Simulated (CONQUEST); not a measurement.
## Pd under changes of volume

One of the cells (14.750 Å³/atom); the others are scaled copies at fixed shape and fractional positions:

```
Pd
1.0
     2.75277    0.00000    0.00000
     0.00000    2.75277    0.00000
     0.00000    0.00000    3.89300
Pd
2
Direct
  0.00000 0.00000 0.00000
  0.50000 0.50000 0.50000
```

```yaml
Program: CONQUEST 1.3
Functional: PBE
Potentials_or_basis: PseudoDojo NC PBE, DZP, grid of 32 × 32 × 40 points
k_mesh: 8 × 8 × 6
Occupations: fermi-dirac, width 0.05 eV
Spin: no spin polarisation
```

```csv
volume (Å³/atom),energy over the lowest point (meV/atom),pressure (GPa)
13.865,?,?
14.160,71.42,19.4
14.455,40.74,14.2
14.750,19.25,9.5
15.045,5.96,5.2
15.340,0.03,1.7
15.635,0.00,-1.4
```

Q: What does the run at 13.865 Å³/atom give?

A: Energy over the lowest point 111.99 meV/atom; pressure 25.1 GPa.

Worked out: A Birch-Murnaghan fit of order 3 (a polynomial in V^(-2/3)) to the other rows has its minimum at 15.48 Å³/atom with B0 = V·E''(V) = 165 GPa and B' = 6.3. It gives 112.92 meV/atom at 13.865 Å³/atom, against the run's 111.99, and -dE/dV = 25.7 GPa, against 25.1.

Energies are extrapolated to zero smearing.

Caveats: the basis of atomic orbitals isn't converged, which shifts pressures, moduli and gaps; the run breaks the cell's symmetry a little (some runs).

Timing: 7 timed runs behind this (PBE equation of state) took 70 s to 1.7 min of wall time each (median 94 s), on one thread of Intel Xeon Platinum 8375C (Ice Lake). Launch command: `Conquest`. The hosts were shared with other jobs, which can slow a run.
